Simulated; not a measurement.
The system is AlAs.

```xyz
2
Lattice="0.0000 2.8304 2.8304 2.8304 0.0000 2.8304 2.8304 2.8304 0.0000" Properties=species:S:1:pos:R:3 pbc="T T T"
As    4.2456    4.2456    4.2456
Al    0.0000    0.0000    0.0000
```

```yaml
Program: an electronic-structure code
Task: relaxation of cell and atoms
Functional: HF
Potentials_or_basis: built-in PAW
Cutoff: "420 eV (not typed: the program's choice for these potentials)"
k_mesh: 4 × 4 × 4
Occupations: fermi-dirac, width 0.05 eV
Spin: no spin polarisation
```

At the start: volume 22.67 Å³/atom.

How do energy, volume and symmetry change on relaxing?

It ends after 4 steps and the volume is 23.76 Å³/atom (+4.8 %); space group F-43m (No. 216, to 0.05 Å).

Step by step:
```
step  energy change (eV)  largest force (eV/Å)  volume (Å³)
   1              0.0000                0.0000        45.35
   2             -0.0258                0.0000        47.62
   3             -0.0259                0.0000        47.52
   4             -0.0270                0.0000        47.52
```

Final structure:
```
CELL_PARAMETERS angstrom
0.00000 2.87492 2.87492
2.87492 0.00000 2.87492
2.87492 2.87492 0.00000
ATOMIC_POSITIONS crystal
As 0.75000 0.75000 0.75000
Al 0.00000 0.00000 0.00000
```

Caveat: the k mesh is coarse (spacing up to 0.48 Å⁻¹), so the values aren't converged, least of all with exact exchange; the plane-wave basis is chosen anew once the cell has moved, so the energies of steps on either side of that aren't comparable; the PAW data sets come from PBE, with cores solved anew for the run's functional, which leaves a small shift of forces and pressure.

Cost: the HF cell relaxation behind this (2 atoms in its input) took 49 s (wall time) on 2 threads of Intel Xeon at 2.7 GHz, with a peak memory of 0.68 GiB. Command: `dft run input.yaml --threads 2 --pin off --max-ram 5632MiB --backend cpu --events-out ev --progress --plain --runs-dir out`. The host was shared, and the program was a development build.
